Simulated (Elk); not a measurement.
Files that Elk wrote for NdSe, in atomic units. The calculation used DFT, PBE, all-electron APW+lo, Dirac cores, scalar-relativistic bands in Elk 11.2.3 with local patches.

```
CELL_PARAMETERS angstrom
0.00000 2.93950 2.93950
2.93950 0.00000 2.93950
2.93950 2.93950 0.00000
ATOMIC_POSITIONS crystal
Nd 0.00000 0.00000 0.00000
Se 0.50000 0.50000 0.50000
```

The cell comes from COD entry 1537356, which wasn't checked; take it as a given geometry.

The runs use a Γ-centred 9×9×9 k mesh, Fermi–Dirac smearing of 0.0544 eV, R·Kmax = 8 on the mean sphere radius, lmax = 10, spin-polarised from start moments Nd1 up, ending with a cell moment of 3.66 μB; no run of a second program bears this one out, and levels, gaps and moments can depend on Elk's basis and start.

Where the f shell is localised, expect the real compound to differ from this run without U.

EVALCORE.OUT

```
Species :    1 (Nd), atom :    1
 n =  1, l =  0, k =  1 :   -1593.174171    
 n =  2, l =  0, k =  1 :   -257.2370191    
 n =  2, l =  1, k =  1 :   -243.3224292    
 n =  2, l =  1, k =  2 :   -224.2103989    
 n =  3, l =  0, k =  1 :   -55.51497326    
 n =  3, l =  1, k =  1 :   -49.57682531    
 n =  3, l =  1, k =  2 :   -45.76180365    
 n =  3, l =  2, k =  2 :   -35.42777691    
 n =  3, l =  2, k =  3 :   -34.60333323    
 n =  4, l =  0, k =  1 :   -10.72401736    
 n =  4, l =  1, k =  1 :   -8.481885563    
 n =  4, l =  1, k =  2 :   -7.652088959    
 n =  4, l =  2, k =  2 :   -3.967196897    
 n =  4, l =  2, k =  3 :   -3.820102153    
Species :    2 (Se), atom :    1
 n =  1, l =  0, k =  1 :   -458.8999382    
 n =  2, l =  0, k =  1 :   -58.53359282    
 n =  2, l =  1, k =  1 :   -52.45721707    
 n =  2, l =  1, k =  2 :   -50.92254686    
 n =  3, l =  0, k =  1 :   -7.340851615    
 n =  3, l =  1, k =  1 :   -5.263213356    
 n =  3, l =  1, k =  2 :   -5.047454175
```

LSJ.OUT

```
Expectation values are computed only over the muffin-tin
Species : 1 (Nd)
 atom : 1
  L :   0.1512259906E-16  0.1553013996E-16  0.1833351992E-15
  S :    0.000000000       0.000000000       1.723796736    
  J :   0.1512259906E-16  0.1553013996E-16   1.723796736    
Species : 2 (Se)
 atom : 1
  L :   0.3889608786E-17  0.8845036561E-18  0.8879916489E-15
  S :    0.000000000       0.000000000     -0.2242190281E-01
  J :   0.3889608786E-17  0.8845036561E-18 -0.2242190281E-01
```

LINENGY.OUT

```
Species : 1 (Nd), atom : 1
 APW functions :
  l = 0, energy derivative = 0 :   0.1500000000    
  l = 1, energy derivative = 0 :   0.1500000000    
  l = 2, energy derivative = 0 :   0.1500000000    
  l = 3, energy derivative = 0 :   0.1500000000    
  l = 4, energy derivative = 0 :   0.1500000000    
  l = 5, energy derivative = 0 :   0.1500000000    
  l = 6, energy derivative = 0 :   0.1500000000    
  l = 7, energy derivative = 0 :   0.1500000000    
  l = 8, energy derivative = 0 :   0.1500000000    
  l = 9, energy derivative = 0 :   0.1500000000    
  l = 10, energy derivative = 0 :   0.1500000000    
 local-orbital functions :
  l.o. = 1, l = 0, energy derivative = 0 :   0.1500000000    
  l.o. = 1, l = 0, energy derivative = 1 :   0.1500000000    
  l.o. = 2, l = 1, energy derivative = 0 :   0.1500000000    
  l.o. = 2, l = 1, energy derivative = 1 :   0.1500000000    
  l.o. = 3, l = 2, energy derivative = 0 :   0.1500000000    
  l.o. = 3, l = 2, energy derivative = 1 :   0.1500000000    
  l.o. = 4, l = 3, energy derivative = 0 :   0.1500000000    
  l.o. = 4, l = 3, energy derivative = 1 :   0.1500000000    
  l.o. = 5, l = 3, energy derivative = 0 :   0.1500000000    
  l.o. = 5, l = 3, energy derivative = 0 :   0.3686978915    
  l.o. = 6, l = 0, energy derivative = 0 :   0.1500000000    
  l.o. = 6, l = 0, energy derivative = 0 :   -1.018286600    
  l.o. = 7, l = 1, energy derivative = 0 :   0.1500000000    
  l.o. = 7, l = 1, energy derivative = 0 :  -0.3117435839    
  l.o. = 8, l = 3, energy derivative = 0 :   0.1500000000    
  l.o. = 8, l = 3, energy derivative = 1 :   0.1500000000    
  l.o. = 8, l = 3, energy derivative = 2 :   0.1500000000    
Species : 2 (Se), atom : 1
 APW functions :
  l = 0, energy derivative = 0 :   0.1500000000    
  l = 1, energy derivative = 0 :   0.1500000000    
  l = 2, energy derivative = 0 :   0.1500000000    
  l = 3, energy derivative = 0 :   0.1500000000    
  l = 4, energy derivative = 0 :   0.1500000000    
  l = 5, energy derivative = 0 :   0.1500000000    
  l = 6, energy derivative = 0 :   0.1500000000    
  l = 7, energy derivative = 0 :   0.1500000000    
  l = 8, energy derivative = 0 :   0.1500000000    
  l = 9, energy derivative = 0 :   0.1500000000    
  l = 10, energy derivative = 0 :   0.1500000000    
 local-orbital functions :
  l.o. = 1, l = 0, energy derivative = 0 :   0.1500000000    
  l.o. = 1, l = 0, energy derivative = 1 :   0.1500000000    
  l.o. = 2, l = 1, energy derivative = 0 :   0.1500000000    
  l.o. = 2, l = 1, energy derivative = 1 :   0.1500000000    
  l.o. = 3, l = 2, energy derivative = 0 :   0.1500000000    
  l.o. = 3, l = 2, energy derivative = 1 :   0.1500000000    
  l.o. = 4, l = 2, energy derivative = 0 :   0.1500000000    
  l.o. = 4, l = 2, energy derivative = 0 :   -1.449583030    
  l.o. = 5, l = 0, energy derivative = 0 :   0.1500000000    
  l.o. = 5, l = 0, energy derivative = 0 :  -0.1835171938E-01
  l.o. = 6, l = 2, energy derivative = 0 :   0.1500000000    
  l.o. = 6, l = 2, energy derivative = 1 :   0.1500000000    
  l.o. = 6, l = 2, energy derivative = 2 :   0.1500000000
```

**Question.** The reference level, the Fermi level, lies at 0.32323 Ha. How far below it, in eV, is the 3s level of the first atom?

**Answer.** 1519.4 eV.

The Elk run behind this (2 atoms in its input) took 4.5 min (wall time) on one thread (processor not recorded).
